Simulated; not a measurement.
# TlBr: single point with PBE

The system is TlBr.

```
CELL_PARAMETERS angstrom
3.98000 0.00000 0.00000
0.00000 3.98000 0.00000
0.00000 0.00000 3.98000
ATOMIC_POSITIONS crystal
Tl 0.00000 0.00000 0.00000
Br 0.50000 0.50000 0.50000
```

```yaml
Program: an electronic-structure code
Task: single point
Functional: PBE
Potentials_or_basis: all-electron LAPW, scalar-relativistic
Cutoff: 136 eV (chosen from the basis error)
Basis_error_allowed: 0.001 eV/atom
k_mesh: 7 × 7 × 7
Occupations: gaussian, width 0.028 eV
Spin: no spin polarisation
```

| Item | Value |
| --- | --- |
| Pressure | 1.2 GPa |
| Band gap on the k mesh | 2.29 eV, direct |

Levels at points of the mesh, in eV from the valence-band top:
```
           k point  band 27  band 28  band 29  band 30  band 31  band 32  band 33  band 34
(0.00, 0.00, 0.00)    -4.48    -1.15    -1.15    -1.15     7.17     7.17     7.39     7.39
```

Wall time 6.4 s on 1 thread of Arm Neoverse V1, with other jobs on the host, peak memory 0.27 GiB.

Caveat: spin-orbit coupling is left out, which as a rule narrows the gap of such compounds by several tenths of an eV; an odd mesh through Γ misses points on the zone boundary, where band edges often lie.
